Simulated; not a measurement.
**ZnCu: a single-point run**

The task is a single-point run on ZnCu. The structure is shown as the input types it.

Computed with an electronic-structure code (DFT, PBE, all-electron PAW with datasets made for the crystal, scalar-relativistic, unless a step's input says otherwise).

## 1. The system as given

Symmetry: Pm-3m, No. 221, cubic system. Conventional cell: a = 2.945 Å, b = 2.945 Å, c = 2.945 Å, α = 90.00°, β = 90.00°, γ = 90.00°. Zn (site symmetry m-3m) has 8 Cu at 2.55 Å as nearest neighbours. Around Cu (site symmetry m-3m) lie 8 Zn at 2.55 Å.

Coordinates:

```
CELL_PARAMETERS angstrom
2.94500 0.00000 0.00000
0.00000 2.94500 0.00000
0.00000 0.00000 2.94500
ATOMIC_POSITIONS crystal
Zn 0.50000 0.50000 0.50000
Cu 0.00000 0.00000 0.00000
```

## 2. Input and run

input.yaml

```yaml
crystal:
  lattice:
    - [2.945, 0.0, 0.0]
    - [0.0, 2.945, 0.0]
    - [0.0, 0.0, 2.945]
  atoms:
    - { symbol: Zn, position: [0.5, 0.5, 0.5] }
    - { symbol: Cu, position: [0.0, 0.0, 0.0] }
kpoints:
  mp_grid: { grid: [14, 14, 14] }
  band_path:
    path:
      - [0.0, 0.0, 0.0]
      - [0.0, 0.5, 0.0]
      - [0.5, 0.5, 0.0]
      - [0.0, 0.0, 0.0]
      - [0.5, 0.5, 0.5]
      - [0.0, 0.5, 0.0]
      - [0.5, 0.5, 0.5]
      - [0.5, 0.5, 0.0]
    npoints: 8
scf:
  occupations: { method: fermi_dirac, width: 0.05 }
  max_iter: 50
hamiltonian:
  xc: pbe
  pseudopotentials: { kind: all_electron, datasets: crystal }
output:
  forces: true
  stress: true
  eigenvalues: true
  efg: { contact_densities: true }
magnetization:
  spin_polarized: true
  initial_magnetization: 40
```

Run with:

```sh
dft run input.yaml --threads 1 --pin off --max-ram 2048MiB --backend cpu --events-out ev --progress --plain --runs-dir out
```

Q: Will this input give a usable result? If not, why, and what should change?

The run converged and reported no error, with warnings (band levels unverified, crystal datasets made, seeded moment not kept). Its log warns: «the starting moments were not kept: the SCF closed with an absolute magnetisation of 1.8e-9 μB, where they sum to 40 μB in size (2 sites) ...»

Look at the input: magnetization.spin_polarized is true; magnetization.initial_magnetization is 40. What could go wrong: unrealistic starting moment. The run ends with a total moment of 0.00 μB. It still converged here, which does not make the setting sound.

Run again and compare: delete magnetization.spin_polarized and magnetization.initial_magnetization (the default then holds).

Of two timed runs behind this (inputs of 2 atoms), the shorter needed 24 s of wall time and the longer 95 s, on one thread of Intel Xeon Platinum 8259CL (Skylake/Cascade Lake). The hosts were shared, so the times are rough. The program was a development build.
